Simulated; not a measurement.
# MgTl: what the functional changes

How much do pressure and electronic structure of MgTl hang on the functional? The cell is held and solved under LDA, PBEsol, r²SCAN. Some runs scale the volume too.

Program: an electronic-structure code. Level of theory: DFT, scalar-relativistic, functionals as named in each step. These are calculated values, not measurements.

## Step 1: The structure to begin with

It takes space group Pm-3m (No. 221, cubic). Conventional cell: a = 3.635 Å, b = 3.635 Å, c = 3.635 Å, α = 90.00°, β = 90.00°, γ = 90.00°. Mg (site symmetry m-3m) has 8 Tl at 3.15 Å as nearest neighbours. Tl (site symmetry m-3m) has 8 Mg at 3.15 Å as nearest neighbours.

Structure file:

```xyz
2
Lattice="3.6350 0.0000 0.0000 0.0000 3.6350 0.0000 0.0000 0.0000 3.6350" Properties=species:S:1:pos:R:3 pbc="T T T"
Mg    0.0000    0.0000    0.0000
Tl    1.8175    1.8175    1.8175
```

Atoms are numbered in the order of the input: Mg1, Tl2.

## Step 2: LDA, LAPW

input.yaml reads:

```yaml
crystal:
  lattice:
    - [3.635, 0.0, 0.0]
    - [0.0, 3.635, 0.0]
    - [0.0, 0.0, 3.635]
  atoms:
    - { symbol: Mg, position: [0.0, 0.0, 0.0] }
    - { symbol: Tl, position: [0.5, 0.5, 0.5] }
kpoints:
  mp_grid: { grid: [10, 10, 10] }
  band_path:
    path:
      - [0.0, 0.0, 0.0]
      - [0.0, 0.5, 0.0]
      - [0.5, 0.5, 0.0]
      - [0.0, 0.0, 0.0]
      - [0.5, 0.5, 0.5]
      - [0.0, 0.5, 0.0]
      - [0.5, 0.5, 0.5]
      - [0.5, 0.5, 0.0]
    npoints: 5
scf:
  occupations: { method: fermi_dirac, width: 0.08 }
hamiltonian:
  xc: lda
  pseudopotentials: { kind: all_electron, lapw: { basis_error: 0.001 } }
output:
  forces: true
  stress: true
  eigenvalues: true
```

## Step 3: LDA, PAW

input.yaml: that of step 2 with these lines changed.

```diff
@@ -25,3 +25,3 @@
   xc: lda
-  pseudopotentials: { kind: all_electron, lapw: { basis_error: 0.001 } }
+  pseudopotentials: { kind: paw }
 output:
@@ -30 +30,2 @@
   eigenvalues: true
+  efg: { contact_densities: true }
```

## Step 4: PBEsol, LAPW

input.yaml: that of step 3 with these lines changed.

```diff
@@ -24,4 +24,4 @@
 hamiltonian:
-  xc: lda
-  pseudopotentials: { kind: paw }
+  xc: pbesol
+  pseudopotentials: { kind: all_electron, lapw: { basis_error: 0.001 } }
 output:
@@ -30,2 +30 @@
   eigenvalues: true
-  efg: { contact_densities: true }
```

## Step 5: PBEsol, PAW

input.yaml: that of step 4 with these lines changed.

```diff
@@ -25,3 +25,3 @@
   xc: pbesol
-  pseudopotentials: { kind: all_electron, lapw: { basis_error: 0.001 } }
+  pseudopotentials: { kind: paw }
 output:
@@ -30 +30,2 @@
   eigenvalues: true
+  efg: { contact_densities: true }
```

## Step 6: PBEsol, LAPW, volume × 0.96

input.yaml reads:

```yaml
crystal:
  lattice:
    - [3.5858723561, 0.0, 0.0]
    - [0.0, 3.5858723561, 0.0]
    - [0.0, 0.0, 3.5858723561]
  atoms:
    - { symbol: Mg, position: [0.0, 0.0, 0.0] }
    - { symbol: Tl, position: [0.5, 0.5, 0.5] }
kpoints:
  mp_grid: { grid: [10, 10, 10] }
scf:
  occupations: { method: fermi_dirac, width: 0.08 }
hamiltonian:
  xc: pbesol
  pseudopotentials: { kind: all_electron, lapw: { basis_error: 0.001 } }
output:
  forces: true
  stress: true
  eigenvalues: true
```

## Step 7: PBEsol, PAW, volume × 0.96

input.yaml: that of step 6 with these lines changed.

```diff
@@ -14,3 +14,3 @@
   xc: pbesol
-  pseudopotentials: { kind: all_electron, lapw: { basis_error: 0.001 } }
+  pseudopotentials: { kind: paw }
 output:
@@ -19 +19,2 @@
   eigenvalues: true
+  efg: { contact_densities: true }
```

## Step 8: r²SCAN, LAPW

input.yaml reads:

```yaml
crystal:
  lattice:
    - [3.635, 0.0, 0.0]
    - [0.0, 3.635, 0.0]
    - [0.0, 0.0, 3.635]
  atoms:
    - { symbol: Mg, position: [0.0, 0.0, 0.0] }
    - { symbol: Tl, position: [0.5, 0.5, 0.5] }
kpoints:
  mp_grid: { grid: [10, 10, 10] }
  band_path:
    path:
      - [0.0, 0.0, 0.0]
      - [0.0, 0.5, 0.0]
      - [0.5, 0.5, 0.0]
      - [0.0, 0.0, 0.0]
      - [0.5, 0.5, 0.5]
      - [0.0, 0.5, 0.0]
      - [0.5, 0.5, 0.5]
      - [0.5, 0.5, 0.0]
    npoints: 5
scf:
  occupations: { method: fermi_dirac, width: 0.08 }
hamiltonian:
  xc: r2scan
  pseudopotentials: { kind: all_electron, lapw: { basis_error: 0.001 } }
output:
  forces: true
  stress: true
  eigenvalues: true
```

## Step 9: r²SCAN, PAW

input.yaml: that of step 8 with these lines changed.

```diff
@@ -25,3 +25,3 @@
   xc: r2scan
-  pseudopotentials: { kind: all_electron, lapw: { basis_error: 0.001 } }
+  pseudopotentials: { kind: paw }
 output:
@@ -30 +30,2 @@
   eigenvalues: true
+  efg: { contact_densities: true }
```

(Steps that only read results are left out.)

Q: Predict the outcome of this session. Wanted: pressure, LDA; pressure, PBEsol; pressure, r²SCAN; pressure, PBEsol, LAPW, volume × 0.96.

The runs gave:

```
                             quantity      value
                 pressure, LDA (LAPW)  -2.21 GPa
              pressure, PBEsol (LAPW)  -0.50 GPa
              pressure, r²SCAN (LAPW)  -0.06 GPa
pressure, PBEsol, LAPW, volume × 0.96   1.18 GPa
```

LAPW pressures run LDA (-2.2 GPa) < PBEsol (-0.5 GPa) < r²SCAN (-0.1 GPa); a lower pressure means a smaller equilibrium volume. A straight line through the two PBEsol volumes puts zero pressure near 23.73 Å³/atom. Over the pairs set side by side here (LDA, PBEsol, PBEsol, r²SCAN), PAW stays within 0.02 GPa of LAPW. Spin-orbit coupling is left out, though the cell holds Tl; in elements this heavy it can shift bands and gaps by tenths of an eV.

Cost: 8 timed runs behind this (inputs of 2 atoms) took 2.9 to 12 s of wall time each (median 8.1 s), on one thread (processor not recorded). The program was a development build.
